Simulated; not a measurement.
**What a change of settings does to a run on LaI2**

The cell is COD entry 1529708, as deposited and not checked against the literature; nothing was relaxed.

First run: DFT, PBE, PAW with the program's default frozen-core files, scalar-relativistic.

Command: `dft run input.yaml --threads 1 --pin off --max-ram 4096MiB --backend cpu --events-out ev --progress --plain --runs-dir out` The run took 36 s on 1 thread of Arm Neoverse V2, with other jobs on the host, peak memory 0.56 GiB.

```yaml
crystal:
  lattice:
    - [-1.961, 1.961, 6.985]
    - [1.961, -1.961, 6.985]
    - [1.961, 1.961, -6.985]
  atoms:
    - { symbol: La, position: [0.0, 0.0, 0.0] }
    - { symbol: I, position: [0.365, 0.365, 0.0] }
    - { symbol: I, position: [0.635, 0.635, 0.0] }
kpoints:
  mp_grid: { grid: [9, 9, 9] }
  band_path:
    path:
      - [0.0, 0.0, 0.0]
      - [0.0, 0.0, 0.5]
      - [0.25, 0.25, 0.25]
      - [0.0, 0.5, 0.0]
      - [0.0, 0.0, 0.0]
      - [0.5, 0.5, -0.5]
      - [0.2697043619, 0.7302956381, -0.2697043619]
      - [-0.2697043619, 0.2697043619, 0.2697043619]
      - [0.0, 0.0, 0.0]
    npoints: 14
scf:
  occupations: { method: fermi_dirac, width: 0.02 }
hamiltonian:
  xc: pbe
  pseudopotentials: { kind: paw }
output:
  forces: true
  stress: true
  eigenvalues: true
  efg: { contact_densities: true }
  populations: true
  bader: true
  dos: { projected: true, de: 0.2, e_range: [-14, 8] }
  write_density: true
  write_potential: true
  elf: true
  volumetric_format: npy
```

Result: converged; pressure 1.18 GPa; largest force 0.026 eV/Å; 7 SCF iterations.

No spin–orbit coupling, which matters for the heavy atoms here.

The input is then changed:

```diff
@@ -5,7 +5,7 @@
     - [1.961, 1.961, -6.985]
   atoms:
-    - { symbol: La, position: [0.0, 0.0, 0.0] }
-    - { symbol: I, position: [0.365, 0.365, 0.0] }
-    - { symbol: I, position: [0.635, 0.635, 0.0] }
+    - { symbol: La, position: [0.0, 0.0, 0.0], spin: 0.2 }
+    - { symbol: I, position: [0.365, 0.365, 0.0], spin: 0.2 }
+    - { symbol: I, position: [0.635, 0.635, 0.0], spin: 0.2 }
 kpoints:
   mp_grid: { grid: [9, 9, 9] }
@@ -33,9 +33,7 @@
   efg: { contact_densities: true }
   populations: true
-  bader: true
-  dos: { projected: true, de: 0.2, e_range: [-14, 8] }
-  write_density: true
-  write_potential: true
-  elf: true
-  volumetric_format: npy
+magnetization:
+  spin_polarized: true
+basis:
+  ecutwfc: "350 eV"
```

What does the second run give?

It converged; pressure 1.18 GPa; largest force 0.026 eV/Å; moment 0.00 μB; 12 SCF iterations.
